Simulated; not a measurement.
# ScCuO₂: pressure against volume per atom

Results calculated with an electronic-structure code, not measured. Periodic Kohn-Sham DFT of a crystal at fixed atoms; pressure and stress are positive in compression; the energy is the free energy less that of spherical unpolarised free atoms; site moments are those in the method's own spheres, positive along +z.

Cell of the first row (space group R-3m, No. 166):
```
ScCuO2
1.0
      1.5860     0.9157     5.6193
     -1.5860     0.9157     5.6193
      0.0000    -1.8314     5.6193
Sc Cu O
1 1 2
Direct
  0.50000 0.50000 0.50000
  0.00000 0.00000 0.00000
  0.10520 0.10520 0.10520
  0.89480 0.89480 0.89480
```

Settings of every row: method frozen-core PAW; functional PBEsol; relativity scalar; k mesh 12x12x12; filling fermi-dirac; smearing width 0.05 eV; wave cutoff 420 eV; paw set soft_2.

Atom start moment: 0 on all atoms.

Limits: PAW files made with PBE.

```csv
row,volume per atom (Å³),pressure (GPa)
1,12.241,3.614
2,12.624,?
3,12.752,-2.868
4,13.007,-5.616
5,13.517,-10.288
```

Question: what pressure should row 2 give?

Worked fit of pressure. Take u = (V_r/V)^(2/3) − 1 with V_r = 12.88 Å³ an atom, which is twice the finite (Eulerian) strain; such expansions in the strain, on which the Birch-Murnaghan equation of state is built, carry the rest volume and the bulk modulus. The shown rows have u = 0.03451, 0.00668, -0.00652, -0.03167. Least squares give pressure = −4.2846 + 208.365 × u + 594.13 × u² GPa; a straight line predicts inner rows, each left out in turn, worse (root mean square 0.43 against 0.0038 GPa). The rows lie off it by 0.000, -0.002, 0.002, 0.000. The pressure vanishes at u = 0.0195, or V = 12.51 Å³ an atom, and there the bulk modulus at fixed shape and fractions is B = −V dP/dV = (2/3)(1 + u) dP/du = 157 GPa. Letting shape and atoms relax would as a rule lower it, by much in layered, chain or molecular crystals. The withheld row has u = 0.01347, so the fit gives −4.2846 + 208.365 × (0.01347) + 594.13 × (0.01347)² = -1.370 GPa.

The calculation gave -1.377 GPa. The fit lies 0.007 GPa (0.05 % of the column's range) above it; its largest miss of a shown row is 0.002 GPa.

Timing: 5 timed runs behind this (inputs of 4 atoms) took 11 to 56 s of wall time each (median 12 s), on one thread of Arm Neoverse V1 or Arm Neoverse V2. Launch command: `dft run input.yaml --threads 1 --pin off --max-ram 4096MiB --backend cpu --events-out ev --progress --plain --runs-dir out`. The hosts were shared, and the program was a development build.
